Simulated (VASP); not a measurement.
# Settings for BN: band structure

BN, sheet, 2 atoms in the cell. PBE; PAW potentials N, B (PBE set). VASP 6.6.1.

Wanted: band energies at the path's corners within 0.02 eV; smallest gap over path and mesh within 0.01 eV.

What the run is for: bands; Accuracy asked: standard; Route: fixed density (ICHARG 11).

Band energies at the path's corners: counted from the valence top.

POSCAR:
```
BN
1.0
    2.4982400000      0.0000000000      0.0000000000
   -1.2491200000     -2.1635393048      0.0000000000
    0.0000000000      0.0000000000    -16.0000000000
N B
1 1
Direct
    0.0000000000      0.0000000000      0.5000000000
    0.3333333334      0.6666666666      0.5000000000
```

The series start from Plane-wave cutoff (eV): 460; k-point mesh: 8 × 8 × 1; k points a path segment: 12; Electronic threshold (eV): 1e-6; Precision mode (PREC): Accurate; Bands in all (NBANDS): 16; Aspherical gradient terms in the spheres (LASPH): yes. Each series keeps the choices made before it, and each single choice may use up half of a tolerance. Times cover all steps of a run.

## Plane-wave cutoff (eV)

| Plane-wave cutoff (eV) | Band energies at the path's corners, largest deviation (eV) | Smallest gap over path and mesh (eV) | Time (s) |
|---|---|---|---|
| 320 | 0.102 | 4.633 | 50 |
| 400 | 0.034 | 4.663 | 62 |
| 460 | 0.006 | 4.669 | 89 |
| 520 | 0.001 | 4.670 | 116 |
| 640 (reference) | 0.000 | 4.670 | 147 |

Chosen: 460, the loosest value from which every tighter one stays within half of the tolerance.

## k-point mesh

| k-point mesh | Band energies at the path's corners, largest deviation (eV) | Smallest gap over path and mesh (eV) | Time (s) |
|---|---|---|---|
| 3 × 3 × 1 | 0.060 | 4.620 | 61 |
| 4 × 4 × 1 | 0.007 | 4.670 | 66 |
| 5 × 5 × 1 | 0.010 | 4.661 | 67 |
| 7 × 7 × 1 | 0.001 | 4.669 | 74 |
| 8 × 8 × 1 | 0.001 | 4.669 | 89 |
| 10 × 10 × 1 | 0.001 | 4.669 | 93 |
| 13 × 13 × 1 (reference) | 0.000 | 4.669 | 91 |

Chosen: 7 × 7 × 1.

## Electronic threshold (eV)

| Electronic threshold (eV) | Band energies at the path's corners, largest deviation (eV) | Smallest gap over path and mesh (eV) | Time (s) |
|---|---|---|---|
| 0.0001 | 0.018 | 4.667 | 36 |
| 1e-5 | 0.004 | 4.668 | 38 |
| 1e-6 | 0.004 | 4.669 | 40 |
| 1e-7 (reference) | 0.000 | 4.669 | 42 |

Chosen: 1e-5.

## Precision mode (PREC)

| Precision mode (PREC) | Band energies at the path's corners, largest deviation (eV) | Smallest gap over path and mesh (eV) | Time (s) |
|---|---|---|---|
| SingleN | 0.093 | 4.631 | 16 |
| Normal | 0.043 | 4.667 | 24 |
| Accurate (reference) | 0.000 | 4.668 | 38 |

Chosen: Accurate; the one before it in the list is off by more than half of the tolerance.

## Bands in all (NBANDS)

| Bands in all (NBANDS) | Band energies at the path's corners, largest deviation (eV) | Smallest gap over path and mesh (eV) | Time (s) |
|---|---|---|---|
| 6 | 0.004 | 4.666 | 23 |
| 7 | 0.003 | 4.665 | 24 |
| 8 | 0.004 | 4.665 | 25 |
| 10 | 0.005 | 4.666 | 27 |
| 16 | 0.000 | 4.668 | 38 |
| 26 (reference) | 0.000 | 4.669 | 59 |

Chosen: 6.

## Aspherical gradient terms in the spheres (LASPH)

| Aspherical gradient terms in the spheres (LASPH) | Band energies at the path's corners, largest deviation (eV) | Smallest gap over path and mesh (eV) | Time (s) |
|---|---|---|---|
| yes | 0.000 | 4.666 | 23 |
| no | 0.009 | 4.668 | 19 |

Chosen: yes; no other choice that stays within half of the tolerance saves 30 % of the time.

Also changed on the way: k points a path segment: 5.

## All choices together

| Input | Band energies at the path's corners, largest deviation (eV) | Smallest gap over path and mesh (eV) | Time (s) |
|---|---|---|---|
| the program's defaults (naive) | 0.093 | 4.658 | 16 |
| chosen settings | 0.010 | 4.666 | 23 |
| reference settings throughout | 0.000 | 4.671 | 546 |

The tolerance is met.

## The input

INCAR.step1:
```
SYSTEM = BN
  GGA = PE
  LDIPOL = .True.
  IDIPOL = 3
  DIPOL = 0.5 0.5 0.500
  ISMEAR = 0
  SIGMA = 0.03
  LWAVE = .False.
  LCHARG = .True.
  NBANDS = 6
  PREC = Accurate
  LASPH = .True.
  LREAL = .False.
  ALGO = Normal
  EDIFF = 1E-5
  NELM = 120
  GGA_COMPAT = .False.
  ENCUT = 460
  EFERMI = MIDGAP
  NELMDL = -8
```

INCAR.step2, as INCAR.step1 but for:
```
- LCHARG = .True.
+ LCHARG = .False.
+ ICHARG = 11
```

KPOINTS.step1:
```
Automatic mesh
0
Gamma
  7 7 1
  0 0 0
```

KPOINTS.step2:
```
path GMKGALHA,LM,KH
5
line-mode
reciprocal
 0.0000000000  0.0000000000  0.0000000000  G
 0.5000000000  0.0000000000  0.0000000000  M

 0.5000000000  0.0000000000  0.0000000000  M
 0.3333333333  0.3333333333  0.0000000000  K

 0.3333333333  0.3333333333  0.0000000000  K
 0.0000000000  0.0000000000  0.0000000000  G

 0.0000000000  0.0000000000  0.0000000000  G
 0.0000000000  0.0000000000  0.5000000000  A

 0.0000000000  0.0000000000  0.5000000000  A
 0.5000000000  0.0000000000  0.5000000000  L

 0.5000000000  0.0000000000  0.5000000000  L
 0.3333333333  0.3333333333  0.5000000000  H

 0.3333333333  0.3333333333  0.5000000000  H
 0.0000000000  0.0000000000  0.5000000000  A

 0.5000000000  0.0000000000  0.5000000000  L
 0.5000000000  0.0000000000  0.0000000000  M

 0.3333333333  0.3333333333  0.0000000000  K
 0.3333333333  0.3333333333  0.5000000000  H
```

Commands (each step's output is kept before the next begins):
```
cat potpaw_PBE.64/N/POTCAR potpaw_PBE.64/B/POTCAR > POTCAR
cp INCAR.step1 INCAR
cp KPOINTS.step1 KPOINTS
mpirun -np 1 vasp_std > vasp.out
cp INCAR.step2 INCAR
cp KPOINTS.step2 KPOINTS
mpirun -np 1 vasp_std > vasp.out
```

Limits: PBE gaps are mostly well below measured ones.

The chosen input took VASP 6.6.1 23 s on 1 core (Intel Xeon Platinum 8488C (Sapphire Rapids)), a shared host.

## An input that fails: tetrahedra on too few k points

VASP's message: IBZKPT: tetrahedron method fails for NKPT<4. NKPT = 1.

k mesh: 8 × 8 × 1 becomes 1 × 1 × 1.

Changes against the starting input:
```
- ISMEAR = 0
- NELM = 120
+ ISMEAR = -5
+ NELM = 78
```
